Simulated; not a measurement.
# Gd2AlGe2 (C2/c): equation of state

An exercise on one series of results from a longer session: the logs are not shown, and one member is left open.

Program: an electronic-structure code. Level of theory: DFT PBE, scalar-relativistic, plane waves, PAW. These are calculated values, not measurements.

2 further runs of the same task are left out: 2 that didn't finish.

## The system as given

The structure is monoclinic, space group C2/c (No. 15). Conventional cell: a = 10.256 Å, b = 5.697 Å, c = 7.791 Å, α = 90.00°, β = 105.11°, γ = 90.00°. Around Gd (site symmetry 1) lie 6 Ge at 3.06 to 3.14 Å and 4 Al at 3.24 to 3.58 Å and 1 Gd at 3.57 Å. Al (site symmetry 2) has 4 Ge at 2.66 to 2.70 Å as nearest neighbours. Ge (site symmetry 1) is surrounded by 2 Al at 2.66 to 2.70 Å and 1 Ge at 2.70 Å.

Structure file:

```xyz
10
Lattice="5.1279 -2.8483 -0.0105 5.1279 2.8483 -0.0105 -2.0160 0.0000 7.5261" Properties=species:S:1:pos:R:3 pbc="T T T"
Gd    2.9280    0.7370    2.6456
Gd    6.3199    0.7370    1.0965
Gd    5.3119   -0.7370    4.8595
Gd    1.9200   -0.7370    6.4086
Al    4.6240   -1.9093    1.8710
Al    3.6160    1.9093    5.6341
Ge   -0.6100    0.7305    7.5071
Ge    7.8419    0.7305    3.7610
Ge    8.8499   -0.7305   -0.0020
Ge    0.3980   -0.7305    3.7441
```

This cell comes from an earlier session at PBE: 21.973 Å³/atom at 0.00 GPa, on a 6×6×4 mesh.

Volume factors to run: 0.980, 1.020, 0.960, 1.040, 1.070, 1.100, 0.945.

The first run:

input.yaml reads:

```yaml
crystal:
  lattice:
    - [5.0935308692, -2.8292288241, -0.0104184027]
    - [5.0935308692, 2.8292288241, -0.0104184027]
    - [-2.002440013, 0.0, 7.4755601564]
  atoms:
    - { symbol: Gd, position: [0.225406202, 0.4841703195, 0.3525145248], spin: 7.78 }
    - { symbol: Gd, position: [0.5158296805, 0.774593798, 0.1474854752], spin: 7.78 }
    - { symbol: Gd, position: [0.774593798, 0.5158296805, 0.6474854752], spin: 7.78 }
    - { symbol: Gd, position: [0.4841703195, 0.225406202, 0.8525145248], spin: 7.78 }
    - { symbol: Al, position: [0.8351603458, 0.1648396542, 0.25] }
    - { symbol: Al, position: [0.1648396542, 0.8351603458, 0.75] }
    - { symbol: Ge, position: [0.0084471602, 0.2648946129, 0.9978588907] }
    - { symbol: Ge, position: [0.7351053871, 0.9915528398, 0.5021411093] }
    - { symbol: Ge, position: [0.9915528398, 0.7351053871, 0.0021411093] }
    - { symbol: Ge, position: [0.2648946129, 0.0084471602, 0.4978588907] }
basis:
  ecutwfc: 420
  ecutrho_ratio: 4
kpoints:
  mp_grid: { grid: [6, 6, 4] }
hamiltonian:
  xc: pbe
scf:
  occupations: { method: gaussian, width: 0.05 }
output:
  forces: true
  stress: true
  eigenvalues: true
  populations: true
magnetization:
  spin_polarized: true
relax:
  f_tol: 0.01
  max_steps: 40
  cell: { stress_tol: 0.1, fix: [volume] }
```

Started as:

```
> dft run input.yaml --threads 4 --pin off --max-ram 8192MiB --backend cpu --events-out ev --progress --plain --runs-dir out
```

Among the steps run: At 0.980 of the relaxed volume; At 1.020 of the relaxed volume; Scaling the volume by 0.960; At 1.040 of the relaxed volume; Scaling the volume by 1.070; At 1.100 of the relaxed volume; Volume × 0.945.

One of the session's tables, all rows but one given; the rest of the session is left out.

It belongs to the step «The fit». 

```
volume (Å³/atom)  energy (meV/atom)  pressure (GPa)
          20.765              16.84            4.70
          21.094               8.66            3.28
          21.534               2.09            1.55
          21.973               0.00            0.00
          22.413                  ?               ?
          22.852               7.53           -2.65
          23.512              21.87           -4.28
          24.171              42.42           -5.66
```

Estimate the missing values for volume (Å³/atom) = 22.413.

Worked estimate for «energy (meV/atom)». A straight line through the neighbours (21.973, 0.00) and (22.852, 7.53) gives 0.00 + (7.53 − 0.00) × (22.413 − 21.973) / (22.852 − 21.973) = 3.77; a parabola fitted to 4 rows on both sides gives 2.03.

**Answer.** energy (meV/atom): 1.95; pressure (GPa): -1.39. In «energy (meV/atom)» the line misses by +1.82 and the parabola by +0.08.

To keep in mind: Warnings in the runs' records: given moment on shells, stability check not made.

Run times: 5 of the runs behind this (inputs of 10 atoms) took 2.1 to 3.2 min of wall time each (median 2.8 min), on 4 threads of Arm Neoverse V2. The hosts were shared, so the times are rough. The program was a development build.
